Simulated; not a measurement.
# Relaxing Si₁₅Au

Theory: DFT PBE, scalar-relativistic, plane waves, PAW. Settings: 420 eV cutoff, 2×2×2 k-mesh, Gaussian smearing of 0.01 eV, no spin polarisation.

What was changed: Au on a Si site (Wyckoff letter a), charge +1, atoms relaxed at the host's cell.

Spin-orbit coupling is left out, which matters for the bands and energies of heavy elements.

In a supercell of 16 atoms the defect feels its periodic images, and the cell reads as a metal on the mesh, so a level in the gap can't be told from a carrier in the bands.

Spin polarisation was left out.

Command:

```bash
dft run input.yaml --threads 4 --pin off --max-ram 8192MiB --backend cpu --events-out ev --progress --plain --runs-dir out
```

Input:

```yaml
crystal:
  lattice:
    - [0.0, 5.4700937543, -5.4700937543]
    - [5.4700937543, 5.4700937543, 0.0]
    - [5.4700937543, 0.0, -5.4700937543]
  atoms:
    - { symbol: Au, position: [0.117528558, 0.127195058, 0.1282494355] }
    - { symbol: Si, position: [0.1243713376, 0.6243409268, 0.1275791159] }
    - { symbol: Si, position: [0.6227498843, 0.1259630019, 0.1274647097] }
    - { symbol: Si, position: [0.6270425903, 0.6287199918, 0.1231690676] }
    - { symbol: Si, position: [0.1199942183, 0.1217028687, 0.6301988922] }
    - { symbol: Si, position: [0.1243158005, 0.6244220696, 0.6258468522] }
    - { symbol: Si, position: [0.6226566493, 0.1260945166, 0.6257659411] }
    - { symbol: Si, position: [0.6234906311, 0.6252150837, 0.6267242949] }
    - { symbol: Si, position: [0.2624432519, 0.7382246057, 0.2504733152] }
    - { symbol: Si, position: [0.2465361571, 0.2504819382, 0.260505178] }
    - { symbol: Si, position: [0.7496143084, 0.7512021043, 0.2525070744] }
    - { symbol: Si, position: [0.7341657417, 0.2620718187, 0.2567963486] }
    - { symbol: Si, position: [0.2492648029, 0.7472926971, 0.75280523] }
    - { symbol: Si, position: [0.2498751308, 0.2490224609, 0.7453160113] }
    - { symbol: Si, position: [0.749544871, 0.7513321164, 0.7487723381] }
    - { symbol: Si, position: [0.7455901432, 0.2509908436, 0.7526981968] }
  host:
    lattice:
      - [0.0, 2.7350468771, 2.7350468771]
      - [2.7350468771, 0.0, 2.7350468771]
      - [2.7350468771, 2.7350468771, 0.0]
    atoms:
      - { symbol: Si, position: [0.75, 0.75, 0.75] }
      - { symbol: Si, position: [0.5, 0.5, 0.5] }
total_charge: 1
basis:
  ecutwfc: 420
  xc_grid: 2
kpoints:
  mp_grid: { grid: [2, 2, 2], shift: [0.0, 0.0, 0.0] }
hamiltonian:
  xc: pbe
scf:
  occupations: { method: gaussian, width: 0.01 }
output:
  forces: true
  stress: false
  eigenvalues: true
  charged_corrections:
    defect_position: [0.125, 0.125, 0.125]
    epsilon: [[12.9823, 0.0, 0.0], [0.0, 12.9823, 0.0], [0.0, 0.0, 12.9823]]
  write_density: true
  write_potential: true
  elf: true
  volumetric_format: npy
relax:
  adjacent_minimum: "off"
  f_tol: 0.025
  max_steps: 45
```

F is the free energy.

Steps:

```csv
step,F − F(1) (eV),largest force component (eV/Å)
1,0.0000,0.832
2,-0.1016,0.107
3,-0.1049,0.028
4,-0.1044,0.050
5,-0.1052,0.005
```

Relaxed structure:

```
CELL_PARAMETERS angstrom
0.00000 5.47009 -5.47009
5.47009 5.47009 0.00000
5.47009 0.00000 -5.47009
ATOMIC_POSITIONS crystal
Au 0.12266 0.12512 0.12738
Si 0.12044 0.62795 0.12434
Si 0.62344 0.12489 0.12676
Si 0.63061 0.63283 0.11963
Si 0.11578 0.11792 0.63451
Si 0.12277 0.62566 0.62755
Si 0.62581 0.12253 0.63008
Si 0.62312 0.62529 0.62713
Si 0.25889 0.73356 0.25264
Si 0.24845 0.25551 0.26265
Si 0.74799 0.75224 0.25499
Si 0.73110 0.26113 0.25774
Si 0.25096 0.74578 0.75189
Si 0.25340 0.25064 0.73600
Si 0.75011 0.75008 0.74748
Si 0.74364 0.25314 0.75409
```

It takes space group F222 (No. 22, orthorhombic). Conventional cell: a = 10.940 Å, b = 10.940 Å, c = 10.940 Å, α = 90.00°, β = 90.00°, γ = 90.00°. Around Au (site symmetry 222) lie 4 Si at 2.47 Å. Si (site symmetry 2) has 4 Si at 2.35 to 2.36 Å as nearest neighbours. Around Si (site symmetry 2) lie 4 Si at 2.35 to 2.37 Å. Around Si (site symmetry 2) lie 4 Si at 2.35 Å. Around Si (site symmetry 222) lie 4 Si at 2.35 Å. Si (site symmetry 1) is surrounded by 3 Si at 2.35 to 2.37 Å and 1 Au at 2.47 Å. Si (site symmetry 1) is surrounded by 4 Si at 2.35 Å.

The run converged. The run took 33 s on 4 threads of Intel(R) Xeon(R) Processor @ 2.10GHz (Emerald Rapids), with other jobs on the host, peak memory 0.89 GiB.